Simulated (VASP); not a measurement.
Here is a VASP 6.6.1 calculation.

Contents of INCAR:

```
PREC = Accurate ; ENCUT = 520
EDIFF = 1E-6 ; ISMEAR = 0
SIGMA = 0.1 ; LREAL = F
LASPH = T ; NELM = 150
ALGO = Fast ; ISIF = 2
LWAVE = F ; LCHARG = F
ISPIN = 2 ; MAGMOM = -0.38 1.18 1.18 1.18
LORBIT = 11 ; LMAXMIX = 4
GGA = PE ; NBANDS = 32
```

The input KPOINTS:

```
regular mesh
0
Gamma
  12 12 12
```

Contents of POSCAR:

```
TiCo3
1.0
    3.6046973443      0.0000000000      0.0000000000
    0.0000000000      3.6046973443      0.0000000000
    0.0000000000      0.0000000000      3.6046973443
Ti Co
1 3
Direct
    0.0000000000      0.0000000000      0.0000000000
    0.0000000000      0.5000000000      0.5000000000
    0.5000000000      0.0000000000      0.5000000000
    0.5000000000      0.5000000000      0.0000000000
```

Potentials or basis: VASP PAW PBE potentials, release 64 (Ti_sv, Co).

Run with:

```bash
$ cat potpaw_PBE.64/Ti_sv/POTCAR potpaw_PBE.64/Co/POTCAR > POTCAR
$ mpirun -np 1 vasp_std > vasp.out
```

**Question.** Estimate the net moment.

**Answer.** -0.01 μB per cell.

**Question.** Estimate the band gap on the k mesh.

**Answer.** None (metal or under the smearing width).

**Question.** Predict the pressure.

**Answer.** -5.5 GPa.

Time and hardware: the PBE single point behind this (4 atoms in its input) took 13 min on one MPI rank of Intel Xeon Platinum 8259CL (Skylake/Cascade Lake). The host was shared with other jobs, which can slow a run.
